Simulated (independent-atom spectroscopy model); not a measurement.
Electron backscattering and penetration of Na₃VH₆O₇

Material: Na₃VH₆O₇, density 2.388 g/cm³ (from a DFT-relaxed cell). Monte Carlo simulation with 6000 electron tracks, free-atom Dirac elastic cross sections and the Joy-Luo stopping power; no straggling, secondaries or channelling.

Beam tilt 0° from the normal.

```
beam (keV)  backscatter coefficient  mean exit energy / beam energy  depth holding 99 % of tracks (nm)  median deposition depth (nm)  radius holding 90 % of exits (nm)
         2                     0.15                            0.61                                 75                            29                                 41
         7                     0.11                            0.60                                580                           230                                340
        10                     0.12                            0.58                               1100                           420                                660
```

Run: 0.57 s of CPU time on 1 thread of Intel(R) Xeon(R) Processor @ 2.60GHz (shared host), peak memory 0.87 GiB.
